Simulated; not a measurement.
## SiO2: relaxation of cell and atoms with PBEsol+D3(BJ)

The system is SiO2.

```
CELL_PARAMETERS angstrom
8.27706 0.00000 0.00000
0.00000 4.40434 2.48102
0.00000 -4.40434 2.48102
ATOMIC_POSITIONS crystal
Si 0.06267 0.65976 0.33133
Si 0.56267 0.33133 0.65976
Si 0.43733 0.65976 0.33133
Si 0.93733 0.33133 0.65976
O 0.95668 0.96807 0.53467
O 0.50000 0.39658 0.39658
O 0.04332 0.53467 0.96807
O 0.75000 0.42639 0.73877
O 0.45668 0.53467 0.96807
O 0.25000 0.73877 0.42639
O 0.54332 0.96807 0.53467
O 0.00000 0.39658 0.39658
```

The cell comes from a database or a generator and needn't be the stable form of this composition.

```
Program             : unnamed code
Task                : relaxation of cell and atoms
Functional          : PBEsol
Dispersion          : D3(BJ)
Potentials or basis : built-in PAW
Cutoff              : 420 eV (not typed: the program's choice for these potentials)
k mesh              : 4 × 6 × 6
Occupations         : fermi-dirac, width 0.05 eV
Spin                : no spin polarisation
```

```
Relaxed volume                         : 14.67 Å³/atom
Relaxed cell                           : a = 8.233 Å, b = 5.002 Å, c = 5.002 Å, α = 121.29°, β = 90.00°, γ = 90.00°
Space group after relaxing (to 0.05 Å) : Ama2 (No. 40)
Energy gained by relaxing              : 2.1 meV/atom
Ionic steps                            : 9
Pressure after relaxing                : 0.0 GPa
Band gap on the k mesh                 : 5.80 eV, direct
```

The path:
```tsv
step	energy change (eV)	largest force (eV/Å)	volume (Å³)
1	0.0000	0.1486	180.89
2	-0.0032	0.1108	181.28
3	-0.0078	0.0419	181.57
4	-0.0263	0.0218	178.98
5	-0.0354	0.0059	177.15
6	-0.0239	0.0059	177.15
7	-0.0292	0.0625	175.63
8	-0.0285	0.0013	176.01
9	-0.0248	0.0012	176.01
```

Final structure:
```cif
data_structure
_symmetry_space_group_name_H-M 'P 1'
_symmetry_Int_Tables_number 1
_cell_length_a 8.2328
_cell_length_b 5.0018
_cell_length_c 5.0018
_cell_angle_alpha 121.290
_cell_angle_beta 90.000
_cell_angle_gamma 90.000
_cell_volume 176.01
loop_
_atom_site_label
_atom_site_type_symbol
_atom_site_fract_x
_atom_site_fract_y
_atom_site_fract_z
_atom_site_occupancy
Si1 Si 0.06283 0.65925 0.33163 1
Si2 Si 0.56283 0.33163 0.65925 1
Si3 Si 0.43717 0.65925 0.33163 1
Si4 Si 0.93717 0.33163 0.65925 1
O1 O 0.95127 0.96453 0.54350 1
O2 O 0.50000 0.38003 0.38003 1
O3 O 0.04873 0.54350 0.96453 1
O4 O 0.75000 0.44011 0.74800 1
O5 O 0.45127 0.54350 0.96453 1
O6 O 0.25000 0.74800 0.44011 1
O7 O 0.54873 0.96453 0.54350 1
O8 O 0.00000 0.38003 0.38003 1
```

Levels at points of the mesh, in eV from the valence-band top:
```tsv
k point	band 29	band 30	band 31	band 32	band 33	band 34	band 35	band 36
(0.00, 0.00, 0.00)	-0.59	-0.40	-0.15	0.00	5.80	8.08	8.86	9.02
(0.00, 0.00, -0.50)	-0.72	-0.54	-0.39	-0.16	8.02	8.65	9.39	9.45
(0.00, -0.50, -0.50)	-0.66	-0.61	-0.31	-0.07	8.05	8.62	9.25	9.27
(-0.50, 0.00, 0.00)	-0.45	-0.45	-0.09	-0.09	6.68	6.68	9.05	9.05
(-0.50, 0.00, -0.50)	-0.55	-0.42	-0.34	-0.34	8.35	8.60	8.90	9.19
(-0.50, -0.50, -0.50)	-0.47	-0.47	-0.24	-0.24	8.41	8.41	8.97	8.97
```

Wall time 70 s on 4 threads of Arm Neoverse V2, with other jobs on the host, peak memory 0.62 GiB.

Caveat: the plane-wave basis is chosen anew once the cell has moved, so the energies of steps on either side of that aren't comparable; the pressure holds a Pulay correction of +0.6 GPa for the finite cutoff; the PAW data sets come from PBE, with cores solved anew for the run's functional, which leaves a small shift of forces and pressure. A k mesh can miss the band edges.
